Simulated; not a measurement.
GaP: H interstitial

The calculation used an electronic-structure code, DFT PBE, scalar-relativistic, plane waves, PAW. (420 eV cutoff, 2×2×2 k-mesh, shifted by half a step, Gaussian smearing of 0.01 eV, collinear spin in charge 0 alone)

Host crystal, relaxed:

```
Ga P
1.0
     3.88110    0.00000    0.00000
    -1.94055    3.36113    0.00000
     0.00000    0.00000    6.39383
Ga P
2 2
Direct
  0.66667 0.33333 0.49995
  0.33333 0.66667 0.99995
  0.66667 0.33333 0.87405
  0.33333 0.66667 0.37405
```

Supercell of 48 atoms, rows in host cell vectors: 2 0 -1; -2 -2 -1; 0 2 -1. Atoms relax at the host's cell, keeping the symmetry that the supercell leaves at the site. The cell is small, so energies carry finite-size errors of tenths of an eV. The host's Kohn–Sham gap is 1.29 eV.

Defect: H interstitial, charge +1.

Command:

```bash
dft run input.yaml --threads 4 --pin off --max-ram 10240MiB --backend cpu --events-out ev --progress --plain --runs-dir out
```

The input:

```yaml
crystal:
  lattice:
    - [7.7621949439, 0.0, -6.3938253771]
    - [-3.881097472, -6.7222580106, -6.3938253771]
    - [-3.881097472, 6.7222580106, -6.3938253771]
  atoms:
    - { symbol: Ga, position: [0.1676709446, 0.3338002259, 0.000817656] }
    - { symbol: Ga, position: [0.3341461545, 0.500240359, 0.6671671011] }
    - { symbol: Ga, position: [0.000817656, 0.1676709446, 0.3338002259] }
    - { symbol: Ga, position: [0.8340152025, 0.5012932147, 0.1666123539] }
    - { symbol: Ga, position: [0.5012932147, 0.1666123539, 0.8340152025] }
    - { symbol: Ga, position: [0.6671671011, 0.3341461545, 0.500240359] }
    - { symbol: Ga, position: [0.3338002259, 0.000817656, 0.1676709446] }
    - { symbol: Ga, position: [0.0010136862, 0.6651360133, 0.8330899175] }
    - { symbol: Ga, position: [0.1666123539, 0.8340152025, 0.5012932147] }
    - { symbol: Ga, position: [0.6651360133, 0.8330899175, 0.0010136862] }
    - { symbol: Ga, position: [0.8330899175, 0.0010136862, 0.6651360133] }
    - { symbol: Ga, position: [0.500240359, 0.6671671011, 0.3341461545] }
    - { symbol: Ga, position: [0.8352350224, 0.1665958187, 0.0008122539] }
    - { symbol: Ga, position: [0.0007787339, 0.3337887249, 0.667081452] }
    - { symbol: Ga, position: [0.667081452, 0.0007787339, 0.3337887249] }
    - { symbol: Ga, position: [0.5007674061, 0.3340078682, 0.1671802705] }
    - { symbol: Ga, position: [0.1665958187, 0.0008122539, 0.8352350224] }
    - { symbol: Ga, position: [0.3340078682, 0.1671802705, 0.5007674061] }
    - { symbol: Ga, position: [0.0008122539, 0.8352350224, 0.1665958187] }
    - { symbol: Ga, position: [0.6670735789, 0.5000561902, 0.8339651783] }
    - { symbol: Ga, position: [0.8339651783, 0.6670735789, 0.5000561902] }
    - { symbol: Ga, position: [0.3337887249, 0.667081452, 0.0007787339] }
    - { symbol: Ga, position: [0.5000561902, 0.8339651783, 0.6670735789] }
    - { symbol: Ga, position: [0.1671802705, 0.5007674061, 0.3340078682] }
    - { symbol: P, position: [0.0429209755, 0.2097932307, 0.8758354645] }
    - { symbol: P, position: [0.2093104128, 0.3758436609, 0.5424586219] }
    - { symbol: P, position: [0.8758354645, 0.0429209755, 0.2097932307] }
    - { symbol: P, position: [0.7093930148, 0.3756398015, 0.0424149269] }
    - { symbol: P, position: [0.3756398015, 0.0424149269, 0.7093930148] }
    - { symbol: P, position: [0.5424586219, 0.2093104128, 0.3758436609] }
    - { symbol: P, position: [0.2097932307, 0.8758354645, 0.0429209755] }
    - { symbol: P, position: [0.8753900297, 0.5419800255, 0.7086149536] }
    - { symbol: P, position: [0.0424149269, 0.7093930148, 0.3756398015] }
    - { symbol: P, position: [0.5419800255, 0.7086149536, 0.8753900297] }
    - { symbol: P, position: [0.7086149536, 0.8753900297, 0.5419800255] }
    - { symbol: P, position: [0.3758436609, 0.5424586219, 0.2093104128] }
    - { symbol: P, position: [0.0425808657, 0.3762905345, 0.2091036825] }
    - { symbol: P, position: [0.2098184071, 0.5420266322, 0.8759261709] }
    - { symbol: P, position: [0.8759261709, 0.2098184071, 0.5420266322] }
    - { symbol: P, position: [0.7091196473, 0.5426928242, 0.3754521541] }
    - { symbol: P, position: [0.3762905345, 0.2091036825, 0.0425808657] }
    - { symbol: P, position: [0.5426928242, 0.3754521541, 0.7091196473] }
    - { symbol: P, position: [0.2091036825, 0.0425808657, 0.3762905345] }
    - { symbol: P, position: [0.8761986788, 0.711823488, 0.0406121282] }
    - { symbol: P, position: [0.0406121282, 0.8761986788, 0.711823488] }
    - { symbol: P, position: [0.5420266322, 0.8759261709, 0.2098184071] }
    - { symbol: P, position: [0.711823488, 0.0406121282, 0.8761986788] }
    - { symbol: P, position: [0.3754521541, 0.7091196473, 0.5426928242] }
    - { symbol: H, position: [0.9148905317, 0.9148905317, 0.9148905317] }
  host:
    lattice:
      - [3.881097472, 0.0, 0.0]
      - [-1.940548736, 3.3611290053, 0.0]
      - [0.0, 0.0, 6.3938253771]
    atoms:
      - { symbol: Ga, position: [0.6666666667, 0.3333333333, 0.4999503391] }
      - { symbol: Ga, position: [0.3333333333, 0.6666666667, -4.96609e-05] }
      - { symbol: P, position: [0.6666666667, 0.3333333333, 0.8740496609] }
      - { symbol: P, position: [0.3333333333, 0.6666666667, 0.3740496609] }
total_charge: 1
basis:
  ecutwfc: 420
  xc_grid: 2
kpoints:
  mp_grid: { grid: [2, 2, 2], shift: [0.5, 0.5, 0.5] }
hamiltonian:
  xc: pbe
scf:
  occupations: { method: gaussian, width: 0.01 }
output:
  forces: true
  stress: false
  eigenvalues: true
  charged_corrections:
    defect_position: [0.94047619, 0.94047619, 0.94047619]
    epsilon: [[12.175, 0.0, 0.0], [0.0, 12.175, 0.0], [0.0, 0.0, 12.9624]]
  write_density: true
  write_potential: true
  elf: true
  volumetric_format: npy
relax:
  adjacent_minimum: "off"
  f_tol: 0.025
  max_steps: 45
```

From the output:

```
Warning: RAYON_NUM_THREADS=4 ignored (pool sized by the plan → 4); use --threads N
Crystal: 49 atoms, lattice volume = 1000.879 Å³
Basis set: ecut = 420 eV, 19509 PW (Γ), exchange–correlation on 144×144×144 points (8 copies of the dense FFT grid, shifted against one another)
Bands: 265, of which v1, the nominal top of the filled ones, is band 216 counted from 1 (215 counted from 0)
Symmetry: 3 space group operations
Space group: R3 (ITA 146), of the structure as read, at distance tolerance 1.0e-4 Å
k-points: 2 of 8 (time reversal used)
relax step   1: F+E_penalty+E_count = -108969.27017689 eV  Δ(F+E_penalty+E_count) = +0.000e0 eV  max|allowed force component| = 5.636e-1 eV/Å  Δτ_max = 0.0000 Å
relax step   2: F+E_penalty+E_count = -108969.47473117 eV  Δ(F+E_penalty+E_count) = -2.046e-1 eV  max|allowed force component| = 6.706e-1 eV/Å  Δτ_max = 0.1965 Å
relax step   3: F+E_penalty+E_count = -108969.62834203 eV  Δ(F+E_penalty+E_count) = -1.536e-1 eV  max|allowed force component| = 5.006e-1 eV/Å  Δτ_max = 0.1963 Å
relax step   4: F+E_penalty+E_count = -108969.71494704 eV  Δ(F+E_penalty+E_count) = -8.661e-2 eV  max|allowed force component| = 2.739e-1 eV/Å  Δτ_max = 0.1964 Å
relax step   5: F+E_penalty+E_count = -108969.74656112 eV  Δ(F+E_penalty+E_count) = -3.161e-2 eV  max|allowed force component| = 1.384e-1 eV/Å  Δτ_max = 0.2000 Å
relax step   6: F+E_penalty+E_count = -108969.75563362 eV  Δ(F+E_penalty+E_count) = -9.073e-3 eV  max|allowed force component| = 4.437e-2 eV/Å  Δτ_max = 0.0648 Å
relax step   7: F+E_penalty+E_count = -108969.75647835 eV  Δ(F+E_penalty+E_count) = -8.447e-4 eV  max|allowed force component| = 1.346e-2 eV/Å  Δτ_max = 0.0164 Å
SCF converged after 5 iterations
Free energy (F): -108969.756478 eV
E sigma→0 (E₀):  -108969.756478 eV
Fermi energy:    6.861930 eV
```

The relaxation gained 0.49 eV in 7 steps. The run took 95 s on 4 threads of Intel(R) Xeon(R) 6975P-C (Granite Rapids) (shared host), peak memory 2.7 GiB.